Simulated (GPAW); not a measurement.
Crystal: Sb.

```
CELL_PARAMETERS angstrom
0.00000 2.37124 2.37124
2.37124 0.00000 2.37124
2.37124 2.37124 0.00000
ATOMIC_POSITIONS crystal
Sb 0.00000 0.00000 0.00000
```

This isn't the form of Sb at room conditions, which is rhombohedral.

- Program: GPAW 26.7.0
- Task: relaxation of cell and atoms
- Functional: PBEsol
- Potentials or basis: PAW data sets generated in the run's folder for this functional
- Cutoff: 600 eV
- Basis: pw
- k mesh: 10 × 10 × 10
- Occupations: fermi-dirac, width 0.05 eV
- Spin: no spin polarisation

At the start: pressure -1.5 GPa; volume 26.67 Å³/atom.

Question: Where does the relaxation end?

Answer: Over 3 steps the energy falls by 3.0 meV/atom and the volume is 25.99 Å³/atom (-2.6 %); space group Fm-3m (No. 225, to 0.05 Å).

The path:
```csv
step,energy change (eV),largest force (eV/Å),pressure (GPa),volume (Å³)
1,0.0000,0.0000,-1.54,26.67
2,-0.0021,0.0000,-0.90,26.38
3,-0.0030,0.0000,0.02,25.99
```

Final structure:
```cif
data_structure
_symmetry_space_group_name_H-M 'P 1'
_symmetry_Int_Tables_number 1
_cell_length_a 3.3247
_cell_length_b 3.3247
_cell_length_c 3.3247
_cell_angle_alpha 60.000
_cell_angle_beta 60.000
_cell_angle_gamma 60.000
_cell_volume 25.99
loop_
_atom_site_label
_atom_site_type_symbol
_atom_site_fract_x
_atom_site_fract_y
_atom_site_fract_z
_atom_site_occupancy
Sb1 Sb 0.00000 0.00000 0.00000 1
```

Caveat: the real-space grid changes only in steps as the cell moves.

Timing: the PBEsol cell relaxation behind this needed 45 s of wall time on one thread of Arm Neoverse N1. The host was shared with other jobs.
